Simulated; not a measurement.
**AlH3 with Mn replacing Al: gradients before and after relaxing the atoms**

Start: a supercell of AlH3 (space group Pnnm) built from a COD entry, with all atoms left at the host's positions.

Space group C2/m (No. 12); a = 10.7612, b = 11.5502, c = 9.1134 Å, β = 126.19°.

```csv
site,Wyckoff,site symmetry,x,y,z
Mn,2a,2/m,0.5000,0.5000,0.0000
Al2,2b,2/m,0.5000,0.0000,0.0000
Al3,4h,2,0.0000,0.7500,0.5000
Al5,8j,1,0.5639,0.2500,0.9151
Al9,4i,m,0.1487,0.5000,0.5849
Al10,4i,m,0.1487,0.0000,0.5849
H13,4i,m,0.2500,0.5000,0.5000
H15,4e,-1,0.7500,0.2500,0.0000
H17,8j,1,0.5800,0.0956,0.9223
H18,8j,1,0.0800,0.0956,0.9223
H21,8j,1,0.1578,0.6544,0.5777
H22,8j,1,0.1578,0.1544,0.5777
H33,8j,1,0.8881,0.2500,0.8698
H37,4i,m,0.0183,0.5000,0.6302
H38,4i,m,0.0183,0.0000,0.6302
H41,8j,1,0.5488,0.2500,0.7225
H45,4i,m,0.3262,0.5000,0.7775
H46,4i,m,0.3262,0.0000,0.7775
```

One atom of each set is listed; the run and its k-mesh use a cell of 48 atoms with edges of 9.35, 7.89, 9.11 Å.

All values are calculated (DFT, PBE, plane waves and PAW, scalar-relativistic, collinear spin, 420 eV cutoff, Γ-centred 3×3×3 k-points, Fermi–Dirac smearing 0.01 eV, cell charge +1), not measured. Start moments as typed (μB): 3 on each Mn, none on the rest.

The largest force at the start is 1.6 eV/Å. Relaxing the ions at fixed cell moves them by 0.442 Å at most (atom 47, H) and 0.197 Å rms.

```
site  moved (Å)                          first shell before                           first shell after  V_zz before (10²¹ V/m²)  η before
  Mn      0.000                          6 H at 1.77–1.78 Å                               6 H at 1.66 Å                    -1.03      0.13
 Al2      0.000                          6 H at 1.77–1.78 Å                          6 H at 1.72–1.74 Å                    -0.67      0.45
 Al3      0.029                          6 H at 1.77–1.78 Å                          6 H at 1.71–1.76 Å                     0.79      0.98
 Al5      0.048                          6 H at 1.66–1.79 Å                          6 H at 1.69–1.84 Å                     1.92      0.87
 Al9      0.015                          6 H at 1.66–1.79 Å                          6 H at 1.66–1.82 Å                    -1.94      0.05
Al10      0.008                          6 H at 1.66–1.79 Å                          6 H at 1.69–1.77 Å                    -1.58      0.74
 H17      0.167             2 Al at 1.78–1.79 Å, angle 125°             2 Al at 1.71–1.72 Å, angle 132°                     0.85      0.34
 H18      0.196  1 Mn at 1.78 Å, 1 Al at 1.79 Å, angle 125°  1 Mn at 1.66 Å, 1 Al at 1.84 Å, angle 132°                     0.83      0.33
 H37      0.085             2 Al at 1.68–1.71 Å, angle 101°              2 Al at 1.74–1.75 Å, angle 96°                    -0.74      0.92
 H38      0.084             2 Al at 1.68–1.71 Å, angle 101°              2 Al at 1.72–1.77 Å, angle 96°                    -0.74      0.89
 H45      0.442  1 Al at 1.66 Å, 1 Mn at 1.77 Å, angle 171°  1 Mn at 1.66 Å, 1 Al at 1.82 Å, angle 161°                     1.49      0.00
```

(1) How do the gradients change?

Results:

(1) 

```csv
site,V_zz after,η after,change of V_zz
Mn,-1.63,0.82,-0.60
Al2,0.68,0.34,–
Al3,1.44,0.08,+0.65
Al5,1.72,0.34,-0.20
Al9,1.56,0.94,–
Al10,-0.65,0.79,+0.93
H17,1.19,0.25,+0.34
H18,1.09,0.23,+0.26
H37,-0.61,0.77,+0.13
H38,-0.60,0.81,+0.14
H45,1.37,0.03,-0.12
```

The largest change of V_zz along a kept axis is on Al10, from -1.58 to -0.65. In per cent, |V_zz| changes by +59 on Mn, -59 to +82 on Al, -19 to +41 on H (all sites that start above 0.5, bar those whose gradient vanishes or changes sign or whose main axis turns by over 40°). Where |V_zz| stays above 0.1 and the axes keep their order, η moves most on Al5, from 0.87 to 0.34. On Mn, Al3 V_xx and V_yy change places (or their axes turn by over 50°), so the two values of η hide a larger change. On Al9, Al2 the largest principal value lies along another axis in the second run, so the two V_zz can't be compared directly. The table leaves out 7 of the 18 sites, with |V_zz| up to 1.79; their tensors move by 0.34 at most along any direction. The statements above cover all sites. The electronic state changes along with the positions (absolute moment from 4.0 to 3.8 μB), so the changes aren't those of geometry alone. The host's own positions weren't relaxed first, so part of the change far from the defect can be the host's relaxation.

The defect repeats with the cell of 48 atoms, so it feels its images: sites between two images don't show the values beside a lone defect, and zeros or small values of η there can come from the images' arrangement. Al and H carry a gradient in the pure host already, so the values there aren't the defect's effect alone. A uniform background compensates the cell's charge.
Before: With a gap of 0.5 eV on this mesh, small gradients can still move by 0.1 × 10²¹ V/m² or more as the k-mesh gets denser. The neighbours have not yet relaxed around the defect (largest force 1.6 eV/Å), so a real crystal will differ.
After: The relaxation keeps the site symmetry 2/m of the start, so the impurity can't leave its site; a start off the site could end lower.

Timing: of two timed runs behind this (inputs of 48 atoms), the shorter needed 2 min of wall time and the longer 5.7 min, on one thread of Arm Neoverse V2. Launch command: `dft run input.yaml --threads 1 --pin off --max-ram 3072MiB --backend cpu --events-out ev --progress --plain --runs-dir out`. The machines were shared, and the program was a development build.
